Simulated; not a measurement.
# TaAl3: the cost of one run

Method: DFT PBE, scalar-relativistic, plane waves, PAW.

2 further runs of the same task are left out: 1 that didn't finish, 1 set aside as unsound or not needed.

## Step 1: The starting structure

Symmetry: I4/mmm, No. 139, tetragonal system. Conventional cell: a = 3.859 Å, b = 3.859 Å, c = 8.565 Å, α = 90.00°, β = 90.00°, γ = 90.00°. Ta (site symmetry 4/mmm) has 12 Al at 2.73 to 2.88 Å as nearest neighbours. Al (site symmetry 4/mmm) is surrounded by 4 Ta at 2.73 Å and 8 Al at 2.88 Å. Al (site symmetry -4m2) is surrounded by 8 Al at 2.73 to 2.88 Å and 4 Ta at 2.88 Å.

Coordinates:

```xyz
4
Lattice="-1.9296 1.9296 4.2825 1.9296 -1.9296 4.2825 1.9296 1.9296 -4.2825" Properties=species:S:1:pos:R:3 pbc="T T T"
Ta    0.0000    0.0000    4.2825
Al    0.0000    0.0000    0.0000
Al    0.0000    1.9296    2.1412
Al    1.9296    0.0000    2.1412
```

It is the result of an earlier relaxation at this level (volume 15.94 Å³/atom; gap on the mesh: none (metal)).

## Step 2: Bulk reference on the slab's mesh

Input file input.yaml:

```yaml
crystal:
  lattice:
    - [3.8591726328, 0.0, 0.0]
    - [-1.9295863164, 4.6971065615, 0.0]
    - [0.0, 1.5853603932, 3.5185005093]
  atoms:
    - { symbol: Ta, position: [0.5, 0.0, 0.5] }
    - { symbol: Al, position: [0.0, 0.0, 0.0] }
    - { symbol: Al, position: [0.25, 0.5, 0.25] }
    - { symbol: Al, position: [0.75, 0.5, 0.75] }
basis:
  ecutwfc: 420
kpoints:
  mp_grid: { grid: [10, 8, 10] }
hamiltonian:
  xc: pbe
scf:
  occupations: { method: gaussian, width: 0.1 }
output:
  forces: true
  stress: true
  eigenvalues: true
  write_density: true
  write_potential: true
  elf: true
  volumetric_format: npy
```

Started as:

```sh
dft run input.yaml --threads 2 --pin off --max-ram 5632MiB --backend cpu --events-out ev --progress --plain --runs-dir out
```

**Question.** How long does this run take on 2 threads of Arm Neoverse V1, shared host, and how much memory does it need?

About 7.5 s, with a peak of 0.47 GiB.
